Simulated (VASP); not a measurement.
# Fe (Im-3m) in VASP: notebook, part 3 of 3

VASP 6.6.1. Earlier steps stand in the parts before.

## Step 5: Single point, PBE+U, collinear spin, program default start (volume scaled by 1.04)

The input, run.py:

```python
from ase.calculators.vasp import Vasp
from ase.dft.bandgap import bandgap
from ase.io import read

atoms = read('Fe.cif', primitive_cell=True, subtrans_included=False)
calc = Vasp(
    directory='calc',
    xc='pbe',
    pp='PBE',
    setups='recommended',
    prec='Accurate',
    encut=520,
    ediff=1e-07,
    ismear=0,
    sigma=0.05,
    lreal=False,
    lasph=True,
    nelm=150,
    algo='Fast',
    isif=2,
    lwave=False,
    lcharg=False,
    ispin=2,
    lorbit=11,
    lmaxmix=4,
    ldautype=2,
    ldauprint=1,
    ldau_luj={'Fe': {'L': 2, 'U': 6.2, 'J': 0}},
    kpts=[13, 13, 13],
    gamma=True,
)
atoms.calc = calc

print('energy (eV):', atoms.get_potential_energy())
print('free energy (eV):', atoms.get_potential_energy(force_consistent=True))
print('forces (eV/A):')
print(atoms.get_forces())
print('stress (eV/A^3, Voigt):', atoms.get_stress())
print('Fermi level (eV):', calc.get_fermi_level())
print('moment (muB):', atoms.get_magnetic_moment())
print('site moments (muB):', atoms.get_magnetic_moments())
gap, top, bottom = bandgap(calc)
print('band gap (eV):', gap, 'from (spin, k, band)', top, 'to', bottom)
```

The input, Fe.cif:

```cif
data_Fe
_cell_length_a 2.92397804
_cell_length_b 2.92397804
_cell_length_c 2.92397804
_cell_angle_alpha 90.00000000
_cell_angle_beta 90.00000000
_cell_angle_gamma 90.00000000
_space_group_name_H-M_alt 'Im-3m'
_space_group_name_Hall '-I 4 2 3'
_space_group_IT_number 229
loop_
_space_group_symop_operation_xyz
'x,y,z'
'-x,-y,-z'
'-y,x,z'
'y,-x,-z'
'-x,-y,z'
'x,y,-z'
'y,-x,z'
'-y,x,-z'
'x,-y,-z'
'-x,y,z'
'-y,-x,-z'
'y,x,z'
'-x,y,-z'
'x,-y,z'
'y,x,-z'
'-y,-x,z'
'z,x,y'
'-z,-x,-y'
'z,-y,x'
'-z,y,-x'
'z,-x,-y'
'-z,x,y'
'z,y,-x'
'-z,-y,x'
'-z,x,-y'
'z,-x,y'
'-z,-y,-x'
'z,y,x'
'-z,-x,y'
'z,x,-y'
'-z,y,x'
'z,-y,-x'
'y,z,x'
'-y,-z,-x'
'x,z,-y'
'-x,-z,y'
'-y,z,-x'
'y,-z,x'
'-x,z,y'
'x,-z,-y'
'-y,-z,x'
'y,z,-x'
'-x,-z,-y'
'x,z,y'
'y,-z,-x'
'-y,z,x'
'x,-z,y'
'-x,z,-y'
'x+1/2,y+1/2,z+1/2'
'-x+1/2,-y+1/2,-z+1/2'
'-y+1/2,x+1/2,z+1/2'
'y+1/2,-x+1/2,-z+1/2'
'-x+1/2,-y+1/2,z+1/2'
'x+1/2,y+1/2,-z+1/2'
'y+1/2,-x+1/2,z+1/2'
'-y+1/2,x+1/2,-z+1/2'
'x+1/2,-y+1/2,-z+1/2'
'-x+1/2,y+1/2,z+1/2'
'-y+1/2,-x+1/2,-z+1/2'
'y+1/2,x+1/2,z+1/2'
'-x+1/2,y+1/2,-z+1/2'
'x+1/2,-y+1/2,z+1/2'
'y+1/2,x+1/2,-z+1/2'
'-y+1/2,-x+1/2,z+1/2'
'z+1/2,x+1/2,y+1/2'
'-z+1/2,-x+1/2,-y+1/2'
'z+1/2,-y+1/2,x+1/2'
'-z+1/2,y+1/2,-x+1/2'
'z+1/2,-x+1/2,-y+1/2'
'-z+1/2,x+1/2,y+1/2'
'z+1/2,y+1/2,-x+1/2'
'-z+1/2,-y+1/2,x+1/2'
'-z+1/2,x+1/2,-y+1/2'
'z+1/2,-x+1/2,y+1/2'
'-z+1/2,-y+1/2,-x+1/2'
'z+1/2,y+1/2,x+1/2'
'-z+1/2,-x+1/2,y+1/2'
'z+1/2,x+1/2,-y+1/2'
'-z+1/2,y+1/2,x+1/2'
'z+1/2,-y+1/2,-x+1/2'
'y+1/2,z+1/2,x+1/2'
'-y+1/2,-z+1/2,-x+1/2'
'x+1/2,z+1/2,-y+1/2'
'-x+1/2,-z+1/2,y+1/2'
'-y+1/2,z+1/2,-x+1/2'
'y+1/2,-z+1/2,x+1/2'
'-x+1/2,z+1/2,y+1/2'
'x+1/2,-z+1/2,-y+1/2'
'-y+1/2,-z+1/2,x+1/2'
'y+1/2,z+1/2,-x+1/2'
'-x+1/2,-z+1/2,-y+1/2'
'x+1/2,z+1/2,y+1/2'
'y+1/2,-z+1/2,-x+1/2'
'-y+1/2,z+1/2,x+1/2'
'x+1/2,-z+1/2,y+1/2'
'-x+1/2,z+1/2,-y+1/2'
loop_
_atom_site_label
_atom_site_type_symbol
_atom_site_symmetry_multiplicity
_atom_site_Wyckoff_symbol
_atom_site_fract_x
_atom_site_fract_y
_atom_site_fract_z
_atom_site_occupancy
Fe1 Fe 2 a 0.0000000000 0.0000000000 0.0000000000 1
```

Launch:

```bash
$ python run.py
```

It took 26 s on 1 thread of Intel Xeon Platinum 8488C (Sapphire Rapids), shared host; peak memory 0.14 GiB.

The run converged. Its results:

```yaml
Free_energy: -3.8581 eV
Pressure: 10.1 GPa
Band_gap_on_the_k_mesh: none (metal or under the smearing width)
Net_moment: 3.02 μB per cell
Site_moments: Fe +3.19 μB
Valence_electrons_inside_the_program's_atomic_spheres: Fe 7.13
```

Levels at points of the mesh, in eV from the Fermi level:
Spin up:
```csv
k point,band 3,band 4,band 5,band 6,band 7,band 8,band 9
"(0.00, 0.00, 0.00)",-5.96,-5.96,-4.93,-4.93,23.65,23.65,23.65
```
Spin down:
```
           k point  band 1  band 2  band 3  band 4  band 5  band 6
(0.00, 0.00, 0.00)   -8.47    0.48    0.48    0.48    3.49    3.49
```

Eigenvalues of the final occupation matrices:
| site | spin | trace | eigenvalues |
| --- | --- | --- | --- |
| site 1 d | 1 | 4.76 | 0.95 0.95 0.95 0.96 0.96 |
| site 1 d | 2 | 1.41 | 0.16 0.16 0.36 0.36 0.36 |

Caveat: the U is typed as a test and isn't derived for this compound. The state reached can hang on the start; a lower one may exist.

## Step 6: Band structure, PBE, collinear spin, ferromagnetic start

The input, POSCAR:

```
Fe
1.0
   -1.4430000000      1.4430000000      1.4430000000
    1.4430000000     -1.4430000000      1.4430000000
    1.4430000000      1.4430000000     -1.4430000000
Fe
1
Direct
    0.0000000000      0.0000000000      0.0000000000
```

The input, INCAR.step1:

```
SYSTEM = Fe
  PREC = Accurate
  ENCUT = 520
  EDIFF = 1E-6
  ISMEAR = -1
  SIGMA = 0.05
  LREAL = .FALSE.
  LASPH = .TRUE.
  NELM = 120
  ALGO = Normal
  ISIF = 2
  LWAVE = .FALSE.
  LCHARG = .TRUE.
  ISPIN = 2
  MAGMOM = 3
  LORBIT = 11
  LMAXMIX = 4
  GGA = PE
```

The input, KPOINTS.step1:

```
Automatic mesh
0
G
  13 13 13
  0 0 0
```

The input, INCAR.step2:

```
SYSTEM = Fe
  PREC = Accurate
  ENCUT = 520
  EDIFF = 1E-6
  ISMEAR = 0
  SIGMA = 0.05
  LREAL = .FALSE.
  LASPH = .TRUE.
  NELM = 120
  ALGO = Normal
  ISIF = 2
  LWAVE = .FALSE.
  LCHARG = .FALSE.
  ISPIN = 2
  MAGMOM = 3
  LORBIT = 11
  LMAXMIX = 4
  GGA = PE
  ICHARG = 11
```

The input, KPOINTS.step2:

```
path GHNGPH,PN
10
line-mode
reciprocal
 0.0000000000  0.0000000000  0.0000000000  G
 0.5000000000 -0.5000000000  0.5000000000  H

 0.5000000000 -0.5000000000  0.5000000000  H
 0.0000000000  0.0000000000  0.5000000000  N

 0.0000000000  0.0000000000  0.5000000000  N
 0.0000000000  0.0000000000  0.0000000000  G

 0.0000000000  0.0000000000  0.0000000000  G
 0.2500000000  0.2500000000  0.2500000000  P

 0.2500000000  0.2500000000  0.2500000000  P
 0.5000000000 -0.5000000000  0.5000000000  H

 0.2500000000  0.2500000000  0.2500000000  P
 0.0000000000  0.0000000000  0.5000000000  N
```

Potentials or basis: VASP PAW PBE potentials, release 64 (Fe).

Launch:

```bash
$ cat potpaw_PBE.64/Fe/POTCAR > POTCAR
$ cp INCAR.step1 INCAR
$ cp KPOINTS.step1 KPOINTS
$ mpirun -np 1 vasp_std > vasp.out
$ cp INCAR.step2 INCAR
$ cp KPOINTS.step2 KPOINTS
$ mpirun -np 1 vasp_std > vasp.out
```

Wall time 24 s (1 thread of Intel Xeon 6975P-C (Granite Rapids), shared host); peak memory 0.14 GiB.

Results (log left out):

```yaml
Band_gap_along_the_path: none (metal or under the smearing width)
Net_moment: 2.28 μB per cell
```

Levels at the corners of the path, in eV from the Fermi level:
Spin up:
```csv
point,band 1,band 2,band 3,band 4,band 5,band 6,band 7,band 8,band 9,band 10
Γ,-8.07,-2.19,-2.19,-2.19,-1.07,-1.07,24.51,24.51,24.51,29.24
H,-4.50,-4.50,0.03,0.03,0.03,9.58,9.58,9.58,15.11,15.11
H,-4.50,-4.50,0.03,0.03,0.03,9.58,9.58,9.58,15.11,15.11
N,-4.60,-3.17,-1.02,-0.91,0.28,0.58,6.89,17.93,19.38,22.70
N,-4.60,-3.17,-1.02,-0.91,0.28,0.58,6.89,17.93,19.38,22.70
Γ,-8.07,-2.19,-2.19,-2.19,-1.07,-1.07,24.51,24.51,24.51,29.24
Γ,-8.07,-2.19,-2.19,-2.19,-1.07,-1.07,24.51,24.51,24.51,29.24
P,-3.03,-3.03,-3.03,-0.88,-0.88,8.28,8.28,8.28,10.20,38.14
P,-3.03,-3.03,-3.03,-0.88,-0.88,8.28,8.28,8.28,10.20,37.99
H,-4.50,-4.50,0.03,0.03,0.03,9.58,9.58,9.58,15.11,15.11
P,-3.03,-3.03,-3.03,-0.88,-0.88,8.28,8.28,8.28,10.20,38.06
N,-4.60,-3.17,-1.02,-0.91,0.28,0.58,6.89,17.93,19.38,22.70
```
Spin down:
```tsv
point	band 1	band 2	band 3	band 4	band 5	band 6
Γ	-7.92	-0.17	-0.17	-0.17	1.75	1.75
H	-2.62	-2.62	2.33	2.33	2.33	9.84
H	-2.62	-2.62	2.33	2.33	2.33	9.84
N	-3.28	-1.36	0.65	1.61	1.98	2.61
N	-3.28	-1.36	0.65	1.61	1.98	2.61
Γ	-7.92	-0.17	-0.17	-0.17	1.75	1.75
Γ	-7.92	-0.17	-0.17	-0.17	1.75	1.75
P	-1.56	-1.56	-1.56	2.03	2.03	9.18
P	-1.56	-1.56	-1.56	2.03	2.03	9.18
H	-2.62	-2.62	2.33	2.33	2.33	9.84
P	-1.56	-1.56	-1.56	2.03	2.03	9.18
N	-3.28	-1.36	0.65	1.61	1.98	2.61
```

Caveat: the log is that of the step along the path at fixed density, whose energy, stress, charges and moments have no meaning.

## Step 7: The runs side by side

```csv
task,level,spin,U,cell,k mesh,cutoff (eV),smearing,LDAUTYPE,hund's J,k mesh for the DOS,supercell matrix,other keys,gap on the mesh (eV),pressure (GPa),moment (μB)
density of states,PBE+dDsC+U,"collinear, ferromagnetic start","Fe d U = 6 eV, J = 1.0 eV",volume scaled by 0.8,13 × 13 × 13,520,gaussian 0.05 eV,2,1,20 × 20 × 20,-,-,-,-,2.65
band structure,PBEsol+rVV10+U,"collinear, ferromagnetic start",Fe d U = 3.5 eV,as given,13 × 13 × 13,520,gaussian 0.01 eV,-,-,-,-,-,-,0.5,2.91
density of states,r2SCAN+D3(BJ)+U,"collinear, ferrimagnetic start",Fe d U = 8 eV,as given,9 × 9 × 9,500,tetrahedron,-,-,-,"[0, 1, 1, 1, 0, 1, 1, 1, 0]",AMIX = 0.6,none,28.2,0.21
single point,PBE+U,"collinear, program default start",Fe d U = 6.2 eV,volume scaled by 1.04,13 × 13 × 13,520,gaussian 0.05 eV,-,-,-,-,-,none,10.1,3.02
band structure,PBE,"collinear, ferromagnetic start",-,as given,13 × 13 × 13,520,fermi-dirac 0.05 eV,-,-,-,-,-,-,-,2.28
```

Alike in all rows: potentials or basis VASP PAW PBE potentials, release 64 (Fe).

Caveats: the U is typed as a test and isn't derived for this compound (some runs); pairwise dispersion overbinds metals, which lowers pressure and volume (some runs); the PAW data sets were made with another functional, which shifts forces and pressure a little (some runs); the pressure on the cell as given is tens of GPa (some runs).

Absolute energies hang on the potentials; compare differences alone.
